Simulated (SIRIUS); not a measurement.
ScF3 under changes of volume

One of the cells (16.473 Å³/atom); the others are scaled copies at fixed shape and fractional positions:

```
Sc F
1.0
     4.03902    0.00000    0.00000
     0.00000    4.03902    0.00000
     0.00000    0.00000    4.03902
Sc F
1 3
Direct
  0.00000 0.00000 0.00000
  0.00000 0.00000 0.50000
  0.00000 0.50000 0.00000
  0.50000 0.00000 0.00000
```

```yaml
Program: SIRIUS 7.12.0
Functional: PBEsol
Potentials_or_basis: PseudoDojo 0.4.1 PBEsol standard (scalar relativistic)
Cutoff: 1152 eV
Density_cutoff: 4606 eV
k_mesh: 7 × 7 × 7
Occupations: fermi-dirac, width 0.05 eV
Spin: no spin polarisation
```

| volume (Å³/atom) | energy over the lowest point (meV/atom) | pressure (GPa) | gap on the mesh (eV) |
| --- | --- | --- | --- |
| 15.181 | ? | ? | ? |
| 15.504 | 8.65 | 4.7 | 6.56 |
| 15.827 | 1.51 | 2.4 | 6.45 |
| 16.473 | 0.00 | -1.5 | 6.24 |
| 16.796 | 4.78 | -3.2 | 6.14 |
| 17.119 | 12.75 | -4.7 | 6.04 |

Question: What does the run at 15.181 Å³/atom give?

Answer: Energy over the lowest point 20.72 meV/atom; pressure 7.3 GPa; gap on the mesh 6.66 eV.

Worked out: A Birch-Murnaghan fit of order 3 (a polynomial in V^(-2/3)) to the other rows has its minimum at 16.21 Å³/atom with B0 = V·E''(V) = 97 GPa and B' = 4.4. It gives 20.70 meV/atom at 15.181 Å³/atom, against the run's 20.72, and -dE/dV = 7.3 GPa, against 7.3. A straight line through the other rows of the gap, of slope -5.24 eV per unit of ln V, extrapolates to 6.67 eV, against the run's 6.66.

Energies are extrapolated to zero smearing.

Caveats: an odd mesh through Γ misses points on the zone boundary, where band edges often lie.

Cost: 6 timed runs behind this (PBEsol single point; inputs of 4 atoms) took 35 to 45 s of wall time each (median 38 s), on one thread of Intel Xeon 6975P-C (Granite Rapids). The hosts were shared, so the times are rough.
